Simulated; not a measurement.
## MgGaBO4 — Ga-71 NMR of the central transition

Cell: a computed structure from the Materials Project (it need not be an observed phase), taken as it stands.

Space group Pnma (No. 62); a = 9.3156, b = 3.1136, c = 9.4003 Å.

```csv
site,Wyckoff,site symmetry,x,y,z
Mg,4c,.m.,0.6039,0.2500,0.8127
Ga,4c,.m.,0.6154,0.2500,0.4298
B,4c,.m.,0.6637,0.2500,0.1271
O13,4c,.m.,0.0080,0.2500,0.8856
O17,4c,.m.,0.5200,0.2500,0.1292
O21,4c,.m.,0.7408,0.2500,0.9969
O25,4c,.m.,0.7416,0.2500,0.2560
```

One atom of each set is listed.

All values are calculated (DFT, r2SCAN, plane waves and PAW, scalar-relativistic, 500 eV cutoff, Γ-centred 3×7×3 k-points, Fermi–Dirac smearing 0.02 eV), not measured.

Ga-71 has I = 3/2 and Q = 107.0 mb (Pyykkö 2018); at 9.4 T its Larmor frequency is ν₀ = 122.4 MHz. Only the quadrupole interaction is simulated: positions count from each site's isotropic chemical shift, and shift anisotropy, dipolar and J coupling are left out.

Simulated pattern of one Ga site (static powder, Gaussian broadening 10 kHz):

offset (kHz), height and a bar:
```
   -162.3          0 
   -154.1          6 ##
   -145.9         33 ##########
   -137.8         49 ###############
   -129.6         52 ###############
   -121.4         55 ################
   -113.2         58 #################
   -105.0         63 ###################
    -96.8         69 #####################
    -88.6         81 ########################
    -80.4        100 ##############################
    -72.3         93 ############################
    -64.1         77 #######################
    -55.9         69 #####################
    -47.7         65 ###################
    -39.5         62 ###################
    -31.3         60 ##################
    -23.1         59 ##################
    -14.9         58 ##################
     -6.8         58 #################
      1.4         54 ################
      9.6         48 ##############
     17.8         50 ###############
     26.0         55 ################
     34.2         63 ###################
     42.4         81 ########################
     50.6        100 ##############################
     58.7         71 #####################
     66.9         52 ################
     75.1         32 ##########
     83.3          5 ##
     91.5          0
```

(1) Which |C_Q| and η does the pattern imply?

Answers

(1) The pattern spans 226 kHz before broadening and its centre of gravity is at -35.0 kHz, which fixes P_Q; the places of the horns and steps fix η. That gives P_Q = 13.1 MHz, |C_Q| = 12.9 MHz and η = 0.31. The sign of C_Q can't be read from the pattern.

At this cell the r2SCAN pressure is -7 GPa, so with r2SCAN the cell would shrink if it were relaxed. The entry's cell may itself be off. The largest force is 0.3 eV/Å, so the atoms aren't at the calculated equilibrium and relaxing them would move these values.

Time and hardware: a run of the calculation behind this (28 atoms in its input) took 2.2 min on one thread of Arm Neoverse V1. Command: `dft run input.yaml --threads 1 --pin off --max-ram 2560MiB --backend cpu --events-out ev --progress --plain --runs-dir out`. The host was shared, so the time is rough. The program was a development build.
